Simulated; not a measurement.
# TaF3 (Pm-3m): notebook

Runs on TaF3. Level: PBE. Tasks: single point.

All numbers are computed with an electronic-structure code; they aren't measurements. Logs are shortened: lines on timing, memory, paths and dates and some standing lists are left out, and cuts for length are marked.

### Step 1. The crystal as given

Symmetry: Pm-3m, No. 221, cubic system. The conventional cell has a = 3.901 Å, b = 3.901 Å, c = 3.901 Å, α = 90.00°, β = 90.00°, γ = 90.00°. Ta (site symmetry m-3m) is surrounded by 6 F at 1.95 Å. F (site symmetry 4/mmm) is surrounded by 2 Ta at 1.95 Å.

### Step 2. Single point, PBE

Contents of input.yaml:

```yaml
crystal:
  lattice:
    - [3.9012, 0.0, 0.0]
    - [0.0, 3.9012, 0.0]
    - [0.0, 0.0, 3.9012]
  atoms:
    - { symbol: Ta, position: [0.0, 0.0, 0.0] }
    - { symbol: F, position: [0.0, 0.0, 0.5] }
    - { symbol: F, position: [0.0, 0.5, 0.0] }
    - { symbol: F, position: [0.5, 0.0, 0.0] }
hamiltonian:
  xc: pbe
  pseudopotentials: { kind: paw }
kpoints:
  mp_grid: { grid: [7, 7, 7] }
scf:
  occupations: { method: gaussian, width: 0.013 }
output:
  forces: true
  stress: true
  eigenvalues: true
```

Potentials or basis: built-in PAW.

Launch:

```bash
> dft run input.yaml --threads 2 --pin off --max-ram 5632MiB --backend cpu --events-out ev --progress --plain --runs-dir out
```

Output:

```text
Warning: RAYON_NUM_THREADS=2 ignored (pool sized by the plan → 2); use --threads N
Engine: dft, x86_64-unknown-linux-gnu
Pseudopotentials: kind: paw
Pseudopotential: Ta, paw, valence charge 13, recommended cutoff 420 eV (normal), Ta.paw
Pseudopotential: F, paw, valence charge 7, recommended cutoff 420 eV (normal), F.paw
Functional definition: PBE
  parameter kappa = 0.804
  parameter beta = 0.06672455060314922
  exchange = pbe_x(kappa = kappa, mu = beta*pi^2/3)
  correlation = pbe_c(beta = beta)
Crystal: 4 atoms, lattice volume = 59.374 Å³
Basis set: ecut = 420 eV, 1189 PW (Γ), exchange–correlation on 54×54×54 points (8 copies of the dense FFT grid, shifted against one another)
Bands: 21, of which v1, the nominal top of the filled ones, is band 17 counted from 1 (16 counted from 0)
Symmetry: 48 space group operations
Space group: Pm-3m (ITA 221), of the structure as read, at distance tolerance 3.9e-5 Å
k-points: 20 of 343
Non-local potential: Ta, projectors of the file, l = 0: 3, l = 1: 2, l = 2: 2, l = 3: 1
Non-local potential: F, projectors of the file, l = 0: 2, l = 1: 2, l = 2: 1
PAW form: soft (Blöchl's): semilocal exchange-correlation on the pseudo side does not see the compensation charge
PAW one-centre angular grid: Ta, 590 points (default); XC on 64 Gauss nodes
PAW one-centre angular grid: F, 110 points (default); XC on 64 Gauss nodes
Initial density: superposition of atomic densities (neutral atoms: chi_scale 0, normalization atom), corrected by the library's trained network
Initial wavefunctions: pseudopotential atomic-orbital guess
Functional: x = pbe(κ = 0.804, μ = 0.2195149727645171), c = pbe(β = 0.06672455060314922)
SCF iter   1: F=—  HF=-12357.772549 eV  |F-HF|=—  |Δ(HF+E_count)|=         —  Δρ=2.79e-3  dr2=4.87e-3  ethr=1.77e-3  ⟨swp⟩=6.0  Hψ=2025  notcnv=0
preconditioner: auto → LDOS  [insulator: Δε(μ)=0.029 eV  Ē_g=11.186 eV  σ=0.013 eV  W_gap=0.55  n_scr=18 (ndim 8)  ℏωp=21.6 eV  f_vac=0.260  D(μ)=10.10/eV (n_scr^D=170)  ε∞_Penn≈4.7  β→1.0]
SCF iter   2: F=—  HF=-12357.773228 eV  |F-HF|=—  |Δ(HF+E_count)|=   6.79e-4  Δρ=1.70e-3  dr2=2.38e-3  ethr=1.43e-5  ⟨swp⟩=2.0  Hψ=660  notcnv=0  defer=6
SCF iter   3: F=—  HF=-12357.772889 eV  |F-HF|=—  |Δ(HF+E_count)|=   3.38e-4  Δρ=1.54e-3  dr2=1.42e-3  ethr=7.01e-6  ⟨swp⟩=2.0  Hψ=503  notcnv=0  defer=6
SCF iter   4: F=—  HF=-12357.772536 eV  |F-HF|=—  |Δ(HF+E_count)|=   3.53e-4  Δρ=5.35e-4  dr2=1.94e-4  ethr=4.16e-6  ⟨swp⟩=2.0  Hψ=684  notcnv=0  defer=6
SCF iter   5: F=—  HF=-12357.772517 eV  |F-HF|=—  |Δ(HF+E_count)|=   1.95e-5  Δρ=1.08e-4  dr2=3.86e-6  ethr=5.70e-7  ⟨swp⟩=2.0  Hψ=801  notcnv=0  defer=6
SCF iter   6: F=—  HF=-12357.770794 eV  |F-HF|=—  |Δ(HF+E_count)|=   1.72e-3  Δρ=4.82e-5  dr2=3.97e-7  ethr=1.14e-8  ⟨swp⟩=3.0  Hψ=839  notcnv=0  defer=6
SCF iter   7: F=-12357.770794 eV  HF=-12357.770794 eV  |F-HF|=2.80e-10  |Δ(HF+E_count)|=   2.17e-7  Δρ=5.31e-6  dr2=7.26e-9  ethr=2.94e-10  ⟨swp⟩=6.5  Hψ=1753  notcnv=0
SCF 1 converged in 7 iterations: F = -12357.770794 eV  dr2 = 7.26e-9
SCF converged after 7 iterations
Free energy (F): -12357.770794 eV
Harris-Foulkes:  -12357.770794 eV  (|F-HF|=2.80e-10)
Internal energy: -12357.769931 eV  (E = F + TS)
E sigma→0 (E₀):  -12357.770363 eV
Entropy (-TS):   -0.000863 eV (-0.216 meV/atom)
Fermi energy:    10.277078 eV
--- Per-component energies (eV) ---
  E_band       = -370.318964
  E_kinetic    = 998.567086
  E_local      = -3353.440325  (includes V_loc(G=0)·N_el)
  E_nonlocal   = 237.653361
  E_hartree    = 1286.238011
  E_xc         = -458.105836
  E_vxc        = -511.179105  (∫ρ·V_xc dr)
  E_paw        = -9001.265038  (= ΣΔE_a)
  E_vpaw       = -314.405043  (= ΣTr[D̂ρ^β])
  E_aug_tail   = 0.005990  (compensation charges beyond the density's cutoff)
  E_ewald      = -2067.423180
  E_smearing   = -0.000863  (= −TS)
  E_closure    = 0.000000  (closes the sum)
  Σ components = -12357.770794   (vs F -12357.770794, Δ=0.00e0)
--- Forces (eV/Å), atoms counted from 1 ---
  atom   1  Ta    -0.00000000     0.00000000     0.00000000
  atom   2  F      0.00000000    -0.00000000     0.00000000
  atom   3  F      0.00000000     0.00000000     0.00000000
  atom   4  F      0.00000000    -0.00000000    -0.00000000
  max |Σ_I F_I| component: 2.95e-29 eV/Å
--- Stress (GPa, compression-positive) ---
       25.694108       0.000000       0.000000
       -0.000000      25.694108       0.000000
        0.000000       0.000000      25.694108
  P = ⅓ Tr σ = 25.6941 GPa (256.941 kbar)
--- Band table (eV; the first three rows and the last of 20) ---
  k-point 0: bands = ["-59.8570", "-26.7326", "-26.7326", "-26.7326", "-18.8474", "-18.5478", "-18.5478", "0.0722", "0.0722", "0.0722", "0.9834", "0.9834", "0.9834", "1.0369", "1.0369", "1.0369", "9.0352", "9.0352", "9.0352", "9.7581", "12.9107"]
  k-point 1: bands = ["-59.8567", "-26.8099", "-26.7315", "-26.7315", "-18.7904", "-18.5465", "-18.3759", "-0.3018", "0.0800", "0.0800", "0.7315", "0.8672", "0.8672", "0.9582", "1.0233", "1.0233", "9.0514", "9.3340", "9.3340", "10.0656", "12.9356"]
  k-point 2: bands = ["-59.8561", "-26.9739", "-26.7288", "-26.7288", "-18.7520", "-18.5437", "-17.8879", "-1.3970", "0.1062", "0.1062", "0.4468", "0.5878", "0.5878", "0.9000", "1.0246", "1.0246", "9.0883", "10.0072", "10.0072", "10.8512", "12.9891"]
  k-point 19: bands = ["-59.8528", "-27.0843", "-27.0839", "-27.0839", "-17.4596", "-17.4432", "-17.4432", "-2.2777", "-2.2777", "-2.2295", "-1.0546", "-1.0351", "-1.0351", "1.5890", "1.5890", "1.6065", "11.8571", "11.9018", "11.9018", "14.0604", "16.5983"]
```

Wall time 1.6 s (2 threads of Intel Xeon at 2.70GHz, shared host); peak memory 0.34 GiB.

Results:

```
Free energy            : -12357.7708 eV
Pressure               : 25.7 GPa
Band gap on the k mesh : none (metal or under the smearing width)
```

Caveat: so large a pressure means that the cell lies far from this level's equilibrium, or that cutoff or potentials fall short; the pressure holds a Pulay correction of +0.6 GPa for the finite cutoff. Spin-orbit coupling is left out, which matters for the levels of Ta.

### Step 3. Single point, PBE

input.yaml: that of step 2 with these lines changed.

```diff
@@ -16,3 +16,3 @@
 scf:
-  occupations: { method: gaussian, width: 0.013 }
+  occupations: { method: gaussian, width: 0.014 }
 output:
```

Potentials or basis: built-in PAW.

Launch:

```bash
> dft run input.yaml --threads 2 --pin off --max-ram 5632MiB --backend cpu --events-out ev --progress --plain --runs-dir out
```

Output:

```text
Warning: RAYON_NUM_THREADS=2 ignored (pool sized by the plan → 2); use --threads N
[... 9 set-up lines as earlier in the session ...]
Crystal: 4 atoms, lattice volume = 59.374 Å³
Basis set: ecut = 420 eV, 1189 PW (Γ), exchange–correlation on 54×54×54 points (8 copies of the dense FFT grid, shifted against one another)
Bands: 21, of which v1, the nominal top of the filled ones, is band 17 counted from 1 (16 counted from 0)
[... 2 set-up lines as earlier in the session ...]
k-points: 20 of 343
[... 7 set-up lines as earlier in the session ...]
[... 13 lines left out ...]
Harris-Foulkes:  -12357.770861 eV  (|F-HF|=3.97e-10)
Internal energy: -12357.769911 eV  (E = F + TS)
E sigma→0 (E₀):  -12357.770386 eV
Entropy (-TS):   -0.000950 eV (-0.238 meV/atom)
Fermi energy:    10.276790 eV
--- Per-component energies (eV) ---
  E_band       = -370.318751
  E_kinetic    = 998.567180
  E_local      = -3353.440803  (includes V_loc(G=0)·N_el)
  E_nonlocal   = 237.653476
  E_hartree    = 1286.238353
  E_xc         = -458.105830
  E_vxc        = -511.179096  (∫ρ·V_xc dr)
  E_paw        = -9001.265098  (= ΣΔE_a)
  E_vpaw       = -314.405094  (= ΣTr[D̂ρ^β])
  E_aug_tail   = 0.005990  (compensation charges beyond the density's cutoff)
  E_ewald      = -2067.423180
  E_smearing   = -0.000950  (= −TS)
  E_closure    = -0.000000  (closes the sum)
  Σ components = -12357.770861   (vs F -12357.770861, Δ=0.00e0)
--- Forces (eV/Å), atoms counted from 1 ---
  atom   1  Ta     0.00000000    -0.00000000     0.00000000
  atom   2  F      0.00000000     0.00000000     0.00000000
  atom   3  F      0.00000000    -0.00000000    -0.00000000
  atom   4  F      0.00000000     0.00000000     0.00000000
  max |Σ_I F_I| component: 1.26e-28 eV/Å
--- Stress (GPa, compression-positive) ---
       25.694264       0.000000      -0.000000
        0.000000      25.694264       0.000000
        0.000000       0.000000      25.694264
  P = ⅓ Tr σ = 25.6943 GPa (256.943 kbar)
--- Band table (eV; the first three rows and the last of 20) ---
  k-point 0: bands = ["-59.8571", "-26.7326", "-26.7326", "-26.7326", "-18.8474", "-18.5478", "-18.5478", "0.0722", "0.0722", "0.0722", "0.9835", "0.9835", "0.9835", "1.0369", "1.0369", "1.0369", "9.0351", "9.0351", "9.0351", "9.7581", "12.9107"]
  k-point 1: bands = ["-59.8568", "-26.8099", "-26.7315", "-26.7315", "-18.7904", "-18.5465", "-18.3759", "-0.3018", "0.0800", "0.0800", "0.7315", "0.8672", "0.8672", "0.9582", "1.0233", "1.0233", "9.0514", "9.3340", "9.3340", "10.0656", "12.9356"]
  k-point 2: bands = ["-59.8561", "-26.9739", "-26.7288", "-26.7288", "-18.7520", "-18.5437", "-17.8879", "-1.3970", "0.1062", "0.1062", "0.4468", "0.5879", "0.5879", "0.9000", "1.0246", "1.0246", "9.0883", "10.0072", "10.0072", "10.8512", "12.9891"]
  k-point 19: bands = ["-59.8528", "-27.0843", "-27.0839", "-27.0839", "-17.4596", "-17.4432", "-17.4432", "-2.2777", "-2.2777", "-2.2294", "-1.0546", "-1.0350", "-1.0350", "1.5890", "1.5890", "1.6065", "11.8571", "11.9018", "11.9018", "14.0604", "16.5983"]
```

It took 1 s on 2 threads of Intel Xeon at 2.70GHz, shared host; peak memory 0.34 GiB.

What came out:

```yaml
Free_energy: -12357.7709 eV
Pressure: 25.7 GPa
Band_gap_on_the_k_mesh: none (metal or under the smearing width)
```

Levels at points of the mesh, in eV from the Fermi level:
```csv
k point,band 15,band 16,band 17,band 18,band 19,band 20
"(0.00, 0.00, 0.00)",-9.24,-9.24,-1.24,-1.24,-1.24,-0.52
```

Caveat: so large a pressure means that the cell lies far from this level's equilibrium, or that cutoff or potentials fall short; the pressure holds a Pulay correction of +0.6 GPa for the finite cutoff.
